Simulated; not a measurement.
BiPbClO2: single run

Run with:

```bash
dft run input.yaml --threads 1 --pin off --max-ram 2560MiB --backend cpu --events-out ev --progress --plain --runs-dir out
```

input.yaml:

```yaml
crystal:
  lattice:
    - [-5.680481, 0.0, 0.0]
    - [0.0, -5.627986, 0.0]
    - [2.84024, 0.0, 6.271545]
  atoms:
    - { symbol: Pb, position: [0.385, 0.75, 0.77] }
    - { symbol: Pb, position: [0.615, 0.25, 0.23] }
    - { symbol: Bi, position: [0.09, 0.75, 0.18] }
    - { symbol: Bi, position: [0.91, 0.25, 0.82] }
    - { symbol: Cl, position: [0.75, 0.75, 0.5] }
    - { symbol: Cl, position: [0.25, 0.25, 0.5] }
    - { symbol: O, position: [0.75, 0.0, 0.0] }
    - { symbol: O, position: [0.25, 0.5, 0.0] }
    - { symbol: O, position: [0.25, 0.0, 0.0] }
    - { symbol: O, position: [0.75, 0.5, 0.0] }
  symmetry: { tolerance: 0.0003 }
kpoints:
  mp_grid: { grid: [4, 3, 4], shift: [0, 0, 0] }
magnetization:
  spin_polarized: false
scf:
  occupations: { method: fermi_dirac }
  eigensolver: { kind: davidson }
  mixing: { algorithm: broyden, beta: 0.2 }
hamiltonian:
  pseudopotentials: { kind: paw }
  xc: pbe
total_charge: 2
basis:
  ecutwfc: 420
  precision: f64
output:
  forces: true
  stress: true
  eigenvalues: true
```

Origin of the cell: a database entry, scaled a little.

The smearing width isn't typed, so it takes its default of 0.1 eV.

Output (shortened):

```
Pseudopotentials: kind: paw
Pseudopotential: Pb, paw, valence charge 14, recommended cutoff 420 eV (normal), Pb.paw
Pseudopotential: Bi, paw, valence charge 15, recommended cutoff 420 eV (normal), Bi.paw
Pseudopotential: Cl, paw, valence charge 7, recommended cutoff 420 eV (normal), Cl.paw
Pseudopotential: O, paw, valence charge 6, recommended cutoff 420 eV (normal), O.paw
Functional definition: PBE
  exchange = pbe_x(kappa = kappa, mu = beta*pi^2/3)
  correlation = pbe_c(beta = beta)
Crystal: 10 atoms, lattice volume = 200.499 Å³
Basis set: ecut = 420 eV, 3895 PW (Γ), exchange–correlation on 80×80×96 points (8 copies of the dense FFT grid, shifted against one another)
Bands: 57, of which v1, the nominal top of the filled ones, is band 47 counted from 1 (46 counted from 0)
Symmetry: 8 space group operations
[… 10 lines left out …]
Initial density: superposition of atomic densities (neutral atoms scaled as one to the charged cell's electrons: chi_scale 0, normalization atom), corrected by the library's trained network
Functional: x = pbe(κ = 0.804, μ = 0.219515), c = pbe(β = 0.066725)
SCF iter   1: F=—  HF=-53053.660746 eV  Δρ=5.28e-2  dr2=1.03e1
SCF iter   2: F=—  HF=-53052.657893 eV  Δρ=3.34e-2  dr2=4.60e0  κ⁻¹=1.0e0(r=1)
SCF iter   3: F=—  HF=-53051.858270 eV  Δρ=1.82e-2  dr2=1.08e0  defer=5  κ⁻¹=6.3e-3(r=2)
SCF iter   4: F=—  HF=-53051.483336 eV  Δρ=7.81e-3  dr2=3.10e-1  defer=1  κ⁻¹=1.3e-3(r=3)
SCF iter   5: F=—  HF=-53051.455987 eV  Δρ=6.82e-3  dr2=1.32e-1  defer=5  κ⁻¹=4.8e-4(r=4)
SCF iter   6: F=—  HF=-53051.449775 eV  Δρ=9.19e-3  dr2=1.66e-1  defer=5  κ⁻¹=4.2e-5(r=5)
SCF iter   7: F=—  HF=-53051.426578 eV  Δρ=2.16e-3  dr2=7.38e-3  κ⁻¹=3.8e-5(r=6)
SCF iter   8: F=—  HF=-53051.426751 eV  Δρ=1.46e-3  dr2=3.35e-3  κ⁻¹=3.7e-5(r=7)
SCF iter   9: F=—  HF=-53051.428815 eV  Δρ=9.16e-4  dr2=1.66e-3  κ⁻¹=2.4e-6(r=8)
SCF iter  10: F=—  HF=-53051.429023 eV  Δρ=3.03e-4  dr2=8.87e-4  κ⁻¹=2.7e-6(r=8)
SCF iter  11: F=—  HF=-53051.428914 eV  Δρ=2.90e-4  dr2=1.44e-4  κ⁻¹=1.7e-6(r=8)
SCF iter  12: F=—  HF=-53051.429047 eV  Δρ=9.98e-5  dr2=2.64e-5  κ⁻¹=4.1e-6(r=8)
SCF iter  13: F=—  HF=-53051.429049 eV  Δρ=1.07e-4  dr2=1.82e-5  κ⁻¹=6.3e-7(r=8)
SCF iter  14: F=—  HF=-53051.429068 eV  Δρ=6.60e-5  dr2=6.24e-6  κ⁻¹=1.9e-6(r=8)
SCF iter  15: F=—  HF=-53051.429069 eV  Δρ=2.56e-5  dr2=1.02e-6  κ⁻¹=8.6e-6(r=8)
SCF iter  16: F=—  HF=-53051.429071 eV  Δρ=1.90e-5  dr2=4.09e-7  κ⁻¹=7.3e-5(r=8)
SCF iter  17: F=-53051.429072 eV  HF=-53051.429072 eV  Δρ=8.21e-6  dr2=8.47e-8
the search or the solves at the SCF's close seem to have found levels that the self-consistency loop had missed (the run counts 1). By its estimate they hold under 1e-12 electrons; where the […]
SCF 1 converged in 17 iterations: F = -53051.429072 eV  dr2 = 8.47e-8
SCF converged after 17 iterations
Stability not checked: this state was not tested for a lower state beside it, because the mixer in use, unlike msr1, does not test its closes by its own steps (another_mixer; see scf.mixing.algorithm and scf.lower_state_search)
Free energy (F): -53051.429072 eV
Harris-Foulkes:  -53051.429072 eV  (|F-HF|=1.53e-7)
Internal energy: -53051.242883 eV  (E = F + TS)
E sigma→0 (E₀):  -53051.335978 eV
Entropy (-TS):   -0.186189 eV (-18.619 meV/atom)
Fermi energy:    6.769447 eV
--- Per-component energies (eV) ---
  E_band       = -384.373825
  E_kinetic    = 2158.645943
  E_local      = -7552.880081  (includes V_loc(G=0)·N_el)
  E_nonlocal   = 2074.791399
  E_hartree    = 2727.583642
  E_xc         = -1228.441185
  E_vxc        = -1140.917586  (∫ρ·V_xc dr)
  E_paw        = -44087.456256  (= ΣΔE_a)
  E_vpaw       = -1379.185820  (= ΣTr[D̂ρ^β])
  E_aug_tail   = 0.008996  (compensation charges beyond the density's cutoff)
  E_ewald      = -7143.495343
  E_smearing   = -0.186189  (= −TS)
  E_deformation_potential = 28.316109  (in the stress; not in F)
  Σ components = -53051.429072   (vs F -53051.429072, Δ=0.00e0)
--- Forces (eV/Å), atoms counted from 1 ---
  atom   1  Pb    -0.000000    -0.000000     1.287230
  atom   2  Pb     0.000000     0.000000    -1.287230
  atom   3  Bi     0.000000     0.000000    -0.748276
  atom   4  Bi    -0.000000    -0.000000     0.748276
  atom   5  Cl     0.000000     0.000000    -0.006668
  atom   6  Cl    -0.000000    -0.000000     0.006668
  atom   7  O     -0.414842     0.000000    -0.000000
  atom   8  O      0.414842     0.000000     0.000000
  atom   9  O      0.414842    -0.000000     0.000000
  atom  10  O     -0.414842    -0.000000    -0.000000
  max |Σ_I F_I| component: 2.22e-16 eV/Å
--- Stress (GPa, compression-positive) ---
       -3.480060       0.000000      -0.000000
        0.000000      -2.212349       0.000000
       -0.000000       0.000000      -1.194524
  P = ⅓ Tr σ = -2.2956 GPa (-22.956 kbar)
```

Caveats: charged cell with a uniform background, whose pressure depends on convention; no spin, though holes on the anions or broken bonds may carry moments; no spin-orbit coupling, though heavy elements are present; the k mesh is coarse if the cell is a metal.

It ran for 21 s on 1 thread of Arm Neoverse V2 (shared host), peak memory 0.49 GiB, from the program's own first density.
